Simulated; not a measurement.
# NbRu (P4/mmm): notebook

One crystal, NbRu, is run at these levels: PBEsol+D3(BJ), revPBE, BLYP; tasks: relaxation of cell and atoms.

Program: an electronic-structure code. These are calculated values, not measurements. Logs are shortened: lines on timing, memory, paths and dates and some standing lists are left out, and cuts for length are marked.

### Step 1. The crystal as given

The structure is tetragonal, space group P4/mmm (No. 123). Conventional cell: a = 3.000 Å, b = 3.000 Å, c = 3.380 Å, α = 90.00°, β = 90.00°, γ = 90.00°. Around Ru (site symmetry 4/mmm) lie 8 Nb at 2.71 Å and 4 Ru at 3.00 Å. Nb (site symmetry 4/mmm) is surrounded by 8 Ru at 2.71 Å and 4 Nb at 3.00 Å.

### Step 2. Relaxation of cell and atoms, PBEsol+D3(BJ)

File input.yaml:

```yaml
crystal:
  lattice:
    - [3.0, 0.0, 0.0]
    - [0.0, 3.0, 0.0]
    - [0.0, 0.0, 3.38]
  atoms:
    - { symbol: Ru, position: [0.5, 0.5, 0.5] }
    - { symbol: Nb, position: [0.0, 0.0, 0.0] }
hamiltonian:
  xc: pbesol
  pseudopotentials: { kind: paw }
  dispersion: d3bj
kpoints:
  mp_grid: { grid: [9, 9, 8] }
scf:
  occupations: { method: fermi_dirac, width: 0.05 }
output:
  forces: true
  stress: true
  eigenvalues: true
relax:
  f_tol: 0.01
  max_steps: 40
  cell: { stress_tol: 0.05 }
```

Potentials or basis: built-in PAW.

Command:

```console
$ dft run input.yaml --threads 2 --pin off --max-ram 5632MiB --backend cpu --events-out ev --progress --plain --runs-dir out
```

What it wrote:

```text
Warning: RAYON_NUM_THREADS=2 ignored (pool sized by the plan → 2); use --threads N
Engine: dft, x86_64-unknown-linux-gnu
Pseudopotentials: kind: paw
Pseudopotential: Ru, paw, valence charge 16, recommended cutoff 420 eV (normal), Ru.paw
Pseudopotential: Nb, paw, valence charge 13, recommended cutoff 420 eV (normal), Nb.paw
Functional definition: PBEsol
  exchange = pbesol_x
  correlation = pbesol_c
Crystal: 2 atoms, lattice volume = 30.420 Å³
Basis set: ecut = 420 eV, 595 PW (Γ), exchange–correlation on 48×48×48 points (8 copies of the dense FFT grid, shifted against one another)
Bands: 19, of which v1, the nominal top of the filled ones, is band 15 counted from 1 (14 counted from 0)
Symmetry: 16 space group operations
Space group: P4/mmm (ITA 123), of the structure as read, at distance tolerance 3.1e-5 Å
k-points: 75 of 648
Non-local potential: Ru, projectors of the file, l = 0: 3, l = 1: 2, l = 2: 2, l = 3: 1
Non-local potential: Nb, projectors of the file, l = 0: 3, l = 1: 2, l = 2: 2, l = 3: 1
PAW form: soft (Blöchl's): semilocal exchange-correlation on the pseudo side does not see the compensation charge
PAW frozen core: Ru, regenerated for the run's functional, and the local potential with it (the file was generated under x = pbe(κ = 0.804, μ = 0.2195149727645171), c = pbe(β = 0.06672455060314922))
PAW frozen core: Nb, regenerated for the run's functional, and the local potential with it (the file was generated under x = pbe(κ = 0.804, μ = 0.2195149727645171), c = pbe(β = 0.06672455060314922))
PAW one-centre angular grid: Ru, 590 points (default); XC on 64 Gauss nodes
PAW one-centre angular grid: Nb, 590 points (default); XC on 64 Gauss nodes
Initial density: superposition of atomic densities (neutral atoms: chi_scale 0, normalization atom), corrected by the library's trained network
Initial wavefunctions: pseudopotential atomic-orbital guess
Functional: x = pbesol(κ = 0.804, μ = 0.12345679012345678), c = pbesol(β = 0.046)
SCF iter   1: F=—  HF=-10313.688656 eV  |F-HF|=—  |Δ(HF+E_count)|=         —  Δρ=7.47e-3  dr2=1.16e-2  ethr=1.77e-3  ⟨swp⟩=5.0  Hψ=5910  notcnv=0
preconditioner: auto → none  [metal: Δε(μ)=0.018 eV  Ē_g=5.315 eV  σ=0.050 eV  W_gap=0.09  n_scr=6 (ndim 8)  ℏωp=24.3 eV  f_vac=0.000  D(μ)=3.17/eV (n_scr^D=40)  sad-step TF]
SCF iter   2: F=—  HF=-10313.686835 eV  |F-HF|=—  |Δ(HF+E_count)|=   1.82e-3  Δρ=3.59e-3  dr2=2.72e-3  ethr=4.00e-5  ⟨swp⟩=2.3  Hψ=2942  notcnv=0
SCF iter   3: F=—  HF=-10313.685927 eV  |F-HF|=—  |Δ(HF+E_count)|=   9.09e-4  Δρ=4.22e-4  dr2=4.99e-5  ethr=9.39e-6  ⟨swp⟩=2.7  Hψ=2399  notcnv=0
SCF iter   4: F=—  HF=-10313.685934 eV  |F-HF|=—  |Δ(HF+E_count)|=   7.51e-6  Δρ=1.13e-4  dr2=4.99e-6  ethr=1.72e-7  ⟨swp⟩=2.4  Hψ=2292  notcnv=0
SCF iter   5: F=—  HF=-10313.685933 eV  |F-HF|=—  |Δ(HF+E_count)|=   9.24e-7  Δρ=2.15e-5  dr2=1.12e-7  ethr=1.72e-8  ⟨swp⟩=2.5  Hψ=2113  notcnv=0
SCF iter   6: F=-10313.685933 eV  HF=-10313.685933 eV  |F-HF|=9.84e-10  |Δ(HF+E_count)|=   1.91e-8  Δρ=5.17e-6  dr2=3.35e-9  ethr=3.45e-10  ⟨swp⟩=4.2  Hψ=5125  notcnv=0
SCF 1 converged in 6 iterations: F = -10313.685933 eV  dr2 = 3.35e-9
relax step   1: F+E_penalty+E_count = -10313.68593330 eV  Δ(F+E_penalty+E_count) = +0.000e0 eV  max|allowed force component| = 2.682e-29 eV/Å  Δτ_max = 0.0000 Å  P = -2.765 GPa  Ω = 30.420 Å³  (6 SCF iters, dr2 threshold 1.00e-7 eV, accepted)
Crystal: 2 atoms, lattice volume = 29.573 Å³
Basis set: ecut = 420 eV, 571 PW (Γ), exchange–correlation on 48×48×48 points (8 copies of the dense FFT grid, shifted against one another)
Initial density: handed on by an earlier stage of this run
Initial wavefunctions: those handed on with the density
iter 1 solved again at ethr=5.03e-5 eV; its pass at ethr=3.10e-3 eV (dr2=1.46e-2 eV) is discarded
SCF iter   1: F=—  HF=-10313.684752 eV  |F-HF|=—  |Δ(HF+E_count)|=         —  Δρ=5.85e-3  dr2=1.43e-2  ethr=5.03e-5  ⟨swp⟩=1.0  Hψ=7973  notcnv=0
preconditioner: auto → none  [metal: Δε(μ)=0.020 eV  Ē_g=5.466 eV  σ=0.050 eV  W_gap=0.10  n_scr=6 (ndim 8)  ℏωp=24.6 eV  f_vac=0.000  D(μ)=2.65/eV (n_scr^D=28)]
SCF iter   2: F=—  HF=-10313.683405 eV  |F-HF|=—  |Δ(HF+E_count)|=   1.35e-3  Δρ=2.18e-3  dr2=1.87e-3  ethr=4.94e-5  ⟨swp⟩=1.0  Hψ=1425  notcnv=0
SCF iter   3: F=—  HF=-10313.683208 eV  |F-HF|=—  |Δ(HF+E_count)|=   1.97e-4  Δρ=3.70e-4  dr2=4.90e-5  ethr=6.46e-6  ⟨swp⟩=1.1  Hψ=1434  notcnv=0
SCF iter   4: F=—  HF=-10313.683207 eV  |F-HF|=—  |Δ(HF+E_count)|=   7.69e-7  Δρ=7.37e-5  dr2=7.19e-7  ethr=1.69e-7  ⟨swp⟩=2.2  Hψ=2278  notcnv=0
iter 5 did not close the SCF: its close was put off for the readings that it lacked (scf_convergence_deferred on its scf_iter line)
SCF iter   5: F=-10313.683207 eV  HF=-10313.683207 eV  |F-HF|=3.49e-9  |Δ(HF+E_count)|=   4.90e-8  Δρ=1.33e-5  dr2=1.71e-8  ethr=2.48e-9  ⟨swp⟩=2.4  Hψ=2129  notcnv=0
SCF iter   6: F=-10313.683207 eV  HF=-10313.683207 eV  |F-HF|=1.51e-10  |Δ(HF+E_count)|=  2.38e-10  Δρ=1.51e-6  dr2=3.39e-10  ethr=5.89e-11  ⟨swp⟩=2.0  Hψ=4453  notcnv=0
[... 38 lines left out ...]
SCF iter   5: F=-10313.691458 eV  HF=-10313.691458 eV  |F-HF|=1.53e-10  |Δ(HF+E_count)|=  2.51e-10  Δρ=1.11e-6  dr2=2.33e-10  ethr=5.78e-12  ⟨swp⟩=2.3  Hψ=2246  notcnv=0
SCF iter   6: F=-10313.691458 eV  HF=-10313.691458 eV  |F-HF|=3.64e-12  |Δ(HF+E_count)|=  1.09e-11  Δρ=1.95e-7  dr2=6.21e-12  ethr=1.00e-12  ⟨swp⟩=1.3  Hψ=3174  notcnv=0
SCF 5 converged in 6 iterations: F = -10313.691458 eV  dr2 = 6.21e-12
relax step   5: F+E_penalty+E_count = -10313.69145779 eV  Δ(F+E_penalty+E_count) = -1.586e-4 eV  max|allowed force component| = 2.189e-29 eV/Å  Δτ_max = 0.0000 Å  P = +0.001 GPa  Ω = 30.107 Å³  energy of the carried Pulay correction = +6.789e-5 eV  (6 SCF iters, dr2 threshold 2.00e-7 eV, accepted)
Initial wavefunctions: pseudopotential atomic-orbital guess (no wavefunctions were taken with the density)
iter 1 solved again at ethr=3.82e-8 eV; its pass at ethr=3.10e-3 eV (dr2=1.11e-5 eV) is discarded
SCF iter   1: F=—  HF=-10313.691390 eV  |F-HF|=—  |Δ(HF+E_count)|=         —  Δρ=3.03e-5  dr2=3.17e-8  ethr=3.82e-8  ⟨swp⟩=3.0  Hψ=10193  notcnv=0
SCF iter   2: F=—  HF=-10313.691396 eV  |F-HF|=—  |Δ(HF+E_count)|=   5.70e-6  Δρ=1.39e-5  dr2=5.28e-9  ethr=1.09e-10  ⟨swp⟩=2.1  Hψ=2480  notcnv=0
SCF iter   3: F=—  HF=-10313.691396 eV  |F-HF|=—  |Δ(HF+E_count)|=   6.75e-9  Δρ=2.26e-6  dr2=1.58e-10  ethr=1.82e-11  ⟨swp⟩=2.4  Hψ=2312  notcnv=0
iter 4 did not close the SCF: its close was put off for the readings that it lacked (scf_convergence_deferred on its scf_iter line)
SCF iter   4: F=-10313.691396 eV  HF=-10313.691396 eV  |F-HF|=5.46e-12  |Δ(HF+E_count)|=  2.49e-10  Δρ=2.75e-7  dr2=4.62e-12  ethr=1.00e-12  ⟨swp⟩=2.0  Hψ=2526  notcnv=0
iter 5 did not close the SCF: its close was put off for the readings that it lacked (scf_convergence_deferred on its scf_iter line)
SCF iter   5: F=-10313.691396 eV  HF=-10313.691396 eV  |F-HF|=0.00e0  |Δ(HF+E_count)|=  5.46e-12  Δρ=4.41e-8  dr2=2.52e-13  ethr=1.00e-12  ⟨swp⟩=1.0  Hψ=1425  notcnv=0
iter 6 did not close the SCF: its close was put off for the readings that it lacked (scf_convergence_deferred on its scf_iter line)
SCF iter   6: F=-10313.691396 eV  HF=-10313.691396 eV  |F-HF|=1.82e-12  |Δ(HF+E_count)|=    0.00e0  Δρ=3.75e-9  dr2=1.27e-15  ethr=1.00e-12  ⟨swp⟩=1.0  Hψ=1425  notcnv=0
iter 7 did not close the SCF: its close was put off for the readings that it lacked (scf_convergence_deferred on its scf_iter line)
SCF iter   7: F=-10313.691396 eV  HF=-10313.691396 eV  |F-HF|=0.00e0  |Δ(HF+E_count)|=    0.00e0  Δρ=7.65e-10  dr2=1.22e-16  ethr=1.00e-12  ⟨swp⟩=1.0  Hψ=1425  notcnv=0
SCF iter   8: F=-10313.691396 eV  HF=-10313.691396 eV  |F-HF|=0.00e0  |Δ(HF+E_count)|=    0.00e0  Δρ=1.48e-10  dr2=1.82e-18  ethr=1.00e-12  ⟨swp⟩=2.0  Hψ=4025  notcnv=0
SCF 6 converged in 8 iterations: F = -10313.691396 eV  dr2 = 1.82e-18
relax step   6: F+E_penalty+E_count = -10313.69139560 eV  Δ(F+E_penalty+E_count) = +6.219e-5 eV  max|allowed force component| = 1.302e-29 eV/Å  Δτ_max = 0.0000 Å  P = +0.002 GPa  Ω = 30.107 Å³  stress off target by 1.22e-2 GPa  SCF on the basis re-selected at this cell (its energy is not comparable with the rows above)  (8 SCF iters)
basis re-selected at this cell: Δ(F+E_penalty+E_count) = +6.219e-5 eV, ΔP = +0.001 GPa vs the last step (what re-selecting the basis moved, of the pressure what is left beyond the Pulay correction that the steps carried, after the strain that the cell walked since its last selection, with what the two solves' SCF thresholds leave and, on support functions, any second-order correction that the steps lacked; it is no measure of the basis error at this ecutwfc). This SCF's stress stands 1.22e-2 GPa from its target on what of the cell is left free (relax.cell.stress_tol is 5.00e-2 GPa) and its largest allowed force component is 1.30e-29 eV/Å (relax.f_tol is 1.00e-2 eV/Å): within both
SCF converged after 8 iterations
Free energy (F): -10313.691396 eV
Harris-Foulkes:  -10313.691396 eV  (|F-HF|=0.00e0)
Internal energy: -10313.668425 eV  (E = F + TS)
E sigma→0 (E₀):  -10313.679910 eV
Entropy (-TS):   -0.022971 eV (-11.485 meV/atom)
Fermi energy:    21.890033 eV
--- Per-component energies (eV) ---
  E_band       = -109.222550
  E_kinetic    = 913.747645
  E_local      = -1990.268352  (includes V_loc(G=0)·N_el)
  E_nonlocal   = 465.953011
  E_hartree    = 643.421870
  E_xc         = -365.720694
  E_vxc        = -453.490024  (∫ρ·V_xc dr)
  E_paw        = -6417.532179  (= ΣΔE_a)
  E_vpaw       = -332.008380  (= ΣTr[D̂ρ^β])
  E_aug_tail   = -0.000190  (compensation charges beyond the density's cutoff)
  E_ewald      = -3562.305503
  E_disp       = -1.406038  (pairwise vdW)
  E_core_change = 0.442005  (= ΣΔE_core)
  E_smearing   = -0.022971  (= −TS)
  E_closure    = 0.000000  (closes the sum)
  Σ components = -10313.691396   (vs F -10313.691396, Δ=0.00e0)
--- Forces (eV/Å), atoms counted from 1 ---
  atom   1  Ru     0.00000000     0.00000000     0.00000000
  atom   2  Nb    -0.00000000    -0.00000000     0.00000000
  max |Σ_I F_I| component: 2.48e-29 eV/Å
--- Stress (GPa, compression-positive) ---
        0.009842       0.000000       0.000000
        0.000000       0.009842       0.000000
        0.000000       0.000000      -0.012208
  P = ⅓ Tr σ = 0.0025 GPa (0.025 kbar)
--- Band table (eV; the first three rows and the last of 75) ---
  k-point 0: bands = ["-50.9877", "-33.3290", "-21.0468", "-20.9503", "-20.9503", "-9.3204", "-9.1395", "-9.1395", "14.2504", "15.7897", "16.0264", "19.4247", "19.4247", "20.3228", "22.2135", "23.5151", "25.7303", "25.9155", "25.9155"]
  k-point 1: bands = ["-50.9870", "-33.3280", "-21.0517", "-20.9487", "-20.9487", "-9.3653", "-9.1415", "-9.1415", "14.5599", "16.0247", "16.1779", "19.4782", "19.4782", "20.4122", "21.8489", "23.4930", "25.2179", "25.2179", "25.5457"]
  k-point 2: bands = ["-50.9855", "-33.3255", "-21.0633", "-20.9446", "-20.9446", "-9.4725", "-9.1462", "-9.1462", "15.4123", "16.6197", "16.6342", "19.6481", "19.6481", "20.6526", "20.9371", "23.3118", "23.9283", "23.9283", "25.0840"]
  k-point 74: bands = ["-50.9552", "-33.1964", "-21.1059", "-21.1046", "-21.0650", "-9.6863", "-9.6824", "-9.4837", "18.0945", "18.2230", "18.6007", "18.9650", "19.1176", "19.2090", "21.5670", "22.3837", "25.1074", "25.9922", "30.0092"]
--- Relaxed structure (5 steps of the walk, 4 accepted, 1 SCFs on fresh bases) ---
  F+E_penalty+E_count = -10313.69139560 eV   max|allowed force component| = 1.302e-29 eV/Å   (the final SCF, on the basis selected at the relaxed cell)
  cell:  # Å, volume = 30.1073 Å³
    - [3.007904772211411, -4.6271688303910696e-35, 0.0]
    - [-4.6271688303910696e-35, 3.007904772211411, 0.0]
    - [0.0, 0.0, 3.327694873929173]
  atoms:
    - { symbol: Ru, position: [0.5, 0.5, 0.5] }
    - { symbol: Nb, position: [-4.764670435333006e-36, 9.4039548065783e-37, 0.0] }
```

It took 16 s on 2 threads of Intel Xeon at 2.50GHz (Skylake/Cascade Lake), shared host; peak memory 0.38 GiB.

Results:

| Property | Result |
| --- | --- |
| Free energy | -10313.6914 eV |
| Relaxed volume | 15.05 Å³/atom |
| Relaxed cell | a = 3.008 Å, b = 3.008 Å, c = 3.328 Å, α = 90.00°, β = 90.00°, γ = 90.00° |
| Space group after relaxing (to 0.05 Å) | P4/mmm (No. 123) |
| Energy gained by relaxing | 2.7 meV/atom |
| Ionic steps | 5 |
| Pressure after relaxing | 0.0 GPa |
| Band gap on the k mesh | none (metal or under the smearing width) |

Step by step:
| step | energy change (eV) | largest force (eV/Å) | volume (Å³) |
| --- | --- | --- | --- |
| 1 | 0.0000 | 0.0000 | 30.42 |
| 2 | -0.0052 | 0.0000 | 30.15 |
| 3 | -0.0054 | 0.0000 | 30.12 |
| 4 | -0.0055 | 0.0000 | 30.11 |
| 5 | -0.0055 | 0.0000 | 30.11 |

Final structure:
```
Ru Nb
1.0
     3.00790    0.00000    0.00000
     0.00000    3.00790    0.00000
     0.00000    0.00000    3.32769
Ru Nb
1 1
Cartesian
  1.5040 1.5040 1.6638
  0.0000 0.0000 0.0000
```

Caveat: the plane-wave basis is chosen anew once the cell has moved, so the energies of steps on either side of that aren't comparable; pairwise dispersion overbinds metals, which lowers pressure and volume; the PAW data sets come from PBE, with cores solved anew for the run's functional, which leaves a small shift of forces and pressure.

### Step 3. Relaxation of cell and atoms, revPBE

input.yaml: that of step 2 with these lines changed.

```diff
@@ -9,5 +9,4 @@
 hamiltonian:
-  xc: pbesol
+  xc: revpbe
   pseudopotentials: { kind: paw }
-  dispersion: d3bj
 kpoints:
```

Potentials or basis: built-in PAW.

Command:

```console
$ dft run input.yaml --threads 2 --pin off --max-ram 5632MiB --backend cpu --events-out ev --progress --plain --runs-dir out
```

Run time: 16 s. Hardware: 2 threads of Intel Xeon at 2.50GHz (Skylake/Cascade Lake), shared host; peak memory 0.38 GiB.

The run converged. Its results:

```
Free energy                            : -10441.4655 eV
Relaxed volume                         : 16.16 Å³/atom
Relaxed cell                           : a = 3.079 Å, b = 3.079 Å, c = 3.410 Å, α = 90.00°, β = 90.00°, γ = 90.00°
Space group after relaxing (to 0.05 Å) : P4/mmm (No. 123)
Energy gained by relaxing              : 45.5 meV/atom
Ionic steps                            : 5
Pressure after relaxing                : 0.0 GPa
Band gap on the k mesh                 : none (metal or under the smearing width)
```

The path:
```tsv
step	energy change (eV)	largest force (eV/Å)	volume (Å³)
1	0.0000	0.0000	30.42
2	-0.0899	0.0000	32.34
3	-0.0902	0.0000	32.33
4	-0.0903	0.0000	32.33
5	-0.0910	0.0000	32.33
```

Final structure:
```
Ru Nb
1.0
     3.07888    0.00000    0.00000
     0.00000    3.07888    0.00000
     0.00000    0.00000    3.41014
Ru Nb
1 1
Direct
  0.50000 0.50000 0.50000
  0.00000 0.00000 0.00000
```

Levels at points of the mesh, in eV from the Fermi level:
```
            k point  band 10  band 11  band 12  band 13  band 14  band 15  band 16  band 17  band 18  band 19
 (0.00, 0.00, 0.00)    -5.50    -5.29    -2.24    -2.24    -1.43     0.31     1.49     3.45     3.60     3.60
(0.00, 0.00, -0.50)    -4.21    -3.64    -2.41    -1.66    -1.66    -0.75     0.20     0.45     0.45     2.27
```

Caveat: the plane-wave basis is chosen anew once the cell has moved, so the energies of steps on either side of that aren't comparable; the PAW data sets come from PBE, with cores solved anew for the run's functional, which leaves a small shift of forces and pressure.

(Part 1 of 2 ends here.)
